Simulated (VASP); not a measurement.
# PtTe₂: energy and pressure at two fixed cells, by functional and dispersion

PtTe₂, P1 (no. 1), 3 atoms in the cell.

The cell is changed on purpose: last atom moved by 0.05 Å along a1+a2+a3.

| Functional | Dispersion | Energy of the cell in POSCAR.step1 less that of the cell in POSCAR.step2 (eV/atom) | Pressure on the cell in POSCAR.step2 (GPa) | Gap of the cell in POSCAR.step2 on the mesh (eV) | Time (s) |
|---|---|---|---|---|---|
| PBE, VDW_A1 = 0.3 | D3(BJ) | 0.0081 | -0.2 | 0.00 | 82 |
| PBE, VDW_A1 = 0.4289 | D3(BJ) | -0.0085 | 3.6 | 0.00 | 91 |
| PBE, VDW_A1 = 0.55 | D3(BJ) | -0.0151 | 5.1 | 0.00 | 88 |
| PBE, VDW_D = 12.0 | TS | -0.0160 | 5.2 | 0.00 | 120 |
| PBE, VDW_D = 20.0 | TS | -0.0174 | 5.5 | 0.00 | 122 |
| PBE, VDW_D = 28.0 | TS | -0.0181 | 5.7 | 0.00 | 140 |
| rVV10, CPARAM = 0.005 | in the functional | -0.0462 | 12.2 | 0.00 | 246 |
| rVV10, CPARAM = 0.0093 | in the functional | -0.0452 | 12.0 | 0.00 | 248 |
| rVV10, CPARAM = 0.015 | in the functional | -0.0443 | 11.8 | 0.00 | 243 |

## Input of the first row

INCAR:
```
SYSTEM = Te2Pt
ALGO = Normal ; EDIFF = 1E-7
ENCUT = 520 ; GGA = PE
GGA_COMPAT = .False. ; ISIF = 2
ISMEAR = 0 ; IVDW = 12
KPAR = 4 ; LASPH = .True.
LCHARG = .False. ; LREAL = .False.
LWAVE = .False. ; NBANDS = 18
NELM = 150 ; PREC = Accurate
SIGMA = 0.02 ; VDW_A1 = 0.3
```

KPOINTS:
```
k-points
0
Gamma
  6 6 4
```

POSCAR.step1:
```
Te2Pt
1.0
    4.0497055525      0.0000000000      0.0000000000
   -2.0248527763      3.5071478864      0.0000000000
    0.0000000000      0.0000000000      5.2524983987
Pt Te
1 2
Direct
    0.0000000000      0.0000000000      0.0000000000
    0.6666666700      0.3333333300      0.7500000000
    0.3409467200      0.6742800500      0.2576133800
```

POSCAR.step2:
```
Te2Pt
1.0
    4.0100000000      0.0000000000      0.0000000000
   -2.0050000000      3.4727618692      0.0000000000
    0.0000000000      0.0000000000      5.2010000000
Pt Te
1 2
Direct
    0.0000000000      0.0000000000      0.0000000000
    0.6666666700      0.3333333300      0.7500000000
    0.3409467200      0.6742800500      0.2576133800
```

Commands (each step's output is kept before the next begins):
```
cat potpaw_PBE.64/Pt/POTCAR potpaw_PBE.64/Te/POTCAR > POTCAR
cp POSCAR.step1 POSCAR
mpirun -np 4 vasp_std > vasp.out
rm WAVECAR CHG
cp POSCAR.step2 POSCAR
mpirun -np 4 vasp_std > vasp.out
```

Changes of the last row against the first:
```
(all steps)
- GGA = PE
- IVDW = 12
- VDW_A1 = 0.3
+ GGA = ML
+ LUSE_VDW = True
+ IVDW_NL = 2
+ BPARAM = 6.3
+ CPARAM = 0.015
```

VASP 6.6.1 took 82 s on 4 cores (Intel Xeon Platinum 8259CL @ 2.50GHz (Skylake/Cascade Lake)), a shared host.
